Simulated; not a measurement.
Energy landscape near a Li$_{2}$S structure

Level of theory: DFT PBE, scalar-relativistic, plane waves, PAW.

Settings: cutoff 420 eV, Γ-centred mesh 8×8×8 on the computed 3-atom cell, Gaussian smearing of 0.02 eV; no spin polarisation.

Reference cell:

```
CELL_PARAMETERS angstrom
0.00000 2.85400 2.85400
2.85400 0.00000 2.85400
2.85400 2.85400 0.00000
ATOMIC_POSITIONS crystal
Li 0.25000 0.25000 0.25000
Li 0.75000 0.75000 0.75000
S 0.00000 0.00000 0.00000
```

Each variant moves atoms of this cell by the vectors given, if any (Å), and then applies a symmetric strain (tensor components, Cartesian axes). The reference cell isn't relaxed at this level. Energies are per atom at zero smearing, counted from the lowest variant. Pressure is positive in compression.

1. strain (xx yy zz yz xz xy, %) -1.61 -1.61 -1.61 0.00 0.00 0.00
2. strain (xx yy zz yz xz xy, %) 4.26 4.26 4.26 0.00 0.00 0.00
3. strain (xx yy zz yz xz xy, %) 3.75 3.75 3.75 0.00 0.00 0.00
4. strain (xx yy zz yz xz xy, %) -3.55 -3.55 -3.55 0.00 0.00 0.00
5. strain (xx yy zz yz xz xy, %) -3.53 0.21 -2.05 -0.25 0.56 -0.86; moves: Li1 (0.060, -0.072, -0.158); Li2 (-0.060, 0.072, 0.158)
6. strain (xx yy zz yz xz xy, %) 3.23 2.91 0.07 1.48 0.63 -1.18; moves: Li1 (0.059, 0.051, -0.012); Li2 (0.069, -0.159, -0.032); S3 (-0.128, 0.108, 0.045)
7. strain (xx yy zz yz xz xy, %) 2.71 2.71 2.71 0.00 0.00 0.00

```json
{"result": "A", "ΔE (meV/atom)": "58.9", "P (GPa)": "-0.59", "largest force (eV/Å)": "0.98", "gap on mesh (eV)": "3.19"}
{"result": "B", "ΔE (meV/atom)": "7.8", "P (GPa)": "-2.83", "largest force (eV/Å)": "0.00", "gap on mesh (eV)": "3.43"}
{"result": "C", "ΔE (meV/atom)": "47.1", "P (GPa)": "3.34", "largest force (eV/Å)": "0.69", "gap on mesh (eV)": "2.97"}
{"result": "D", "ΔE (meV/atom)": "18.3", "P (GPa)": "-3.66", "largest force (eV/Å)": "0.00", "gap on mesh (eV)": "3.44"}
{"result": "E", "ΔE (meV/atom)": "19.6", "P (GPa)": "5.37", "largest force (eV/Å)": "0.00", "gap on mesh (eV)": "3.31"}
{"result": "F", "ΔE (meV/atom)": "24.4", "P (GPa)": "-4.02", "largest force (eV/Å)": "0.00", "gap on mesh (eV)": "3.45"}
{"result": "G", "ΔE (meV/atom)": "0.0", "P (GPa)": "2.12", "largest force (eV/Å)": "0.00", "gap on mesh (eV)": "3.36"}
```

Question: Which variant gave which result?

Answer: A is 6, B is 7, C is 5, D is 3, E is 4, F is 2, G is 1. The pressure falls as the cell grows: from the smallest volume to the largest the variants are 4, 5, 1, 6, 7, 3, 2.

Time and hardware: 7 timed runs behind this (PBE single point; inputs of 3 atoms) needed 0.76 to 12 s of wall time each (median 0.92 s), on one thread (processor not recorded). The program was a development build.
